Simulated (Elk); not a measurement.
## CdS with the speed of light scaled

```
CELL_PARAMETERS angstrom
0.00000 2.91650 2.91650
2.91650 0.00000 2.91650
2.91650 2.91650 0.00000
ATOMIC_POSITIONS crystal
Cd 0.00000 0.00000 0.00000
S 0.25000 0.25000 0.25000
```

The cell is entry 9000108 of the Crystallography Open Database, unrelaxed.

All numbers are PBE results (with spin–orbit coupling) from Elk 11.2.3 (with local patches), with a Γ-centred 9×9×9 k mesh, Fermi–Dirac smearing of 0.054 eV, R·Kmax = 7.5, lmax = 8, sphere radii Cd 2.45, S 2.07 bohr, no spin polarisation. Methods: all-electron APW+lo with Dirac cores.

Elk's basis wasn't converged run by run; on seven test crystals its gaps without spin–orbit coupling lay within 0.04 eV of a second all-electron code.

The speed of light is multiplied by the factor in the first column at a fixed cell: 100 is the non-relativistic limit, and factors under 1 make relativity stronger than in nature. Core levels are depths below the Fermi level (valence top where gapped).

```tsv
c/c0	gap (eV)	Cd 4s (eV)	Cd 3p splitting (eV)	sphere electrons − Z, Cd
0.8	0.78	106.6	56.46	-1.635
0.9	0.98	103.5	43.32	-1.649
1	1.12	101.3	34.38	-1.658
1.15	1.26	99.2	25.46	?
100	1.63	93.1	0.00	-1.691
```

Problem. Give the missing entry: row "1.15", column "sphere electrons − Z, Cd".

Solution. -1.667.

Problem. How does the Cd 3p splitting scale with c?

Solution. From c/c0 = 0.8 to 1.15 it falls from 56.46 to 25.46 eV, a power of c^-2.20. First-order theory gives c^−2; the excess comes from higher orders in (Z/c)², which pull the p1/2 state in.

Timing: 5 timed runs behind this (inputs of 2 atoms) needed 2.5 to 2.8 min of wall time each (median 2.7 min), on one thread of Arm Neoverse N1. Launch command: `OMP_NUM_THREADS=1 elk`. The hosts were shared with other jobs.
